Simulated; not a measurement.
## BP: random displacements

All numbers below come from DFT PBE, scalar-relativistic, plane waves, PAW. The runs took a 420 eV cutoff, a Γ-centred 6×6×6 mesh and Gaussian smearing (0.05 eV). No spin polarisation. Energies are free energies at this smearing, counted from the undisturbed cell; pressure is positive in compression.

The starting cell (as given, not relaxed at this level):

```
CELL_PARAMETERS angstrom
4.53800 0.00000 0.00000
0.00000 -4.53800 0.00000
0.00000 0.00000 -4.53800
ATOMIC_POSITIONS crystal
B 0.00000 0.50000 0.50000
B 0.50000 0.00000 0.50000
B 0.50000 0.50000 0.00000
B 0.00000 0.00000 0.00000
P 0.75000 0.75000 0.75000
P 0.25000 0.25000 0.75000
P 0.25000 0.75000 0.25000
P 0.75000 0.25000 0.25000
```

The atoms are displaced (Å, in the unstrained cell):

| atom | ux | uy | uz |
| --- | --- | --- | --- |
| B1 | -0.045 | 0.005 | 0.006 |
| B2 | 0.017 | -0.218 | -0.072 |
| B3 | 0.140 | -0.049 | -0.144 |
| B4 | -0.066 | 0.024 | -0.076 |
| P5 | -0.080 | -0.046 | 0.002 |
| P6 | 0.160 | 0.073 | 0.057 |
| P7 | 0.072 | 0.022 | 0.227 |
| P8 | -0.197 | 0.188 | -0.001 |

Strain (Voigt, engineering shear): (-0.0259, 0.0342, 0.0454, 0.0297, 0.0219, 0.0079).

Q: What are the energy change, the stress and the forces?

A: ΔE = 498.0 meV/atom; stress (xx, yy, zz, yz, xz, xy; compression positive) (8.14, -2.02, -0.34, -1.82, 4.65, 2.42) GPa.
| atom | Fx (eV/Å) | Fy | Fz |
| --- | --- | --- | --- |
| B1 | 0.93 | 0.19 | 0.51 |
| B2 | -0.15 | 6.30 | 0.28 |
| B3 | -0.77 | 1.10 | 3.02 |
| B4 | 0.67 | -0.01 | 2.28 |
| P5 | 2.13 | 0.81 | 0.29 |
| P6 | -5.56 | -4.31 | -3.43 |
| P7 | -2.57 | 0.05 | -4.49 |
| P8 | 5.32 | -4.13 | 1.52 |

Timing: of two timed runs behind this (PBE single point; inputs of 8 atoms), the shorter took 2.5 s of wall time and the longer 21 s, on 2 threads of Arm Neoverse V2 (where recorded). Launch command of the longer: `dft run input.yaml --threads 2 --pin off --max-ram 2560MiB --backend cpu --events-out ev --progress --plain --runs-dir out`. Some hosts were shared with other jobs. The program was a development build.
